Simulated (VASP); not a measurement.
A run of VASP 6.6.1:

File INCAR:

```
SYSTEM = WO3
  PREC = Accurate
  ENCUT = 600
  EDIFF = 1E-7
  ISMEAR = 0
  SIGMA = 0.03
  LREAL = .FALSE.
  LASPH = .TRUE.
  NELM = 80
  ALGO = Normal
  ISIF = 3
  LWAVE = .FALSE.
  LCHARG = .FALSE.
  IBRION = 2
  NSW = 90
  EDIFFG = -0.005
```

KPOINTS

```
regular mesh
0
G
  8 8 8
  0 0 0
```

POSCAR

```
WO3                                     
1.0
    3.7883814637      0.0000000000      0.0000000000
    0.0000000000      3.7883814637     -0.0000000000
    0.0000000000     -0.0000000000      3.7883814637
  W               O             
     1     3
Direct
     0.0000000000000000    0.0000000000000000    0.0000000000000000
     0.0000000000000000    0.0000000000000000    0.5000000000000000
     0.0000000000000000    0.5000000000000000    0.0000000000000000
     0.5000000000000000    0.0000000000000000    0.0000000000000000
```

Potentials or basis: VASP PAW LDA potentials, release 64 (W_sv, O).

The run is started by

```console
$ cat potpaw_LDA.64/W_sv/POTCAR potpaw_LDA.64/O/POTCAR > POTCAR
$ mpirun -np 1 vasp_std > vasp.out
```

Hardware: 1 thread of Intel(R) Xeon(R) 6975P-C (Granite Rapids) (shared host).

How long does it take, and how much memory?

Run time: 18 s on 1 thread of Intel(R) Xeon(R) 6975P-C (Granite Rapids), with other jobs on the host, peak memory 0.17 GiB. Counts: scf iterations 15, k points 35, ion steps 1.
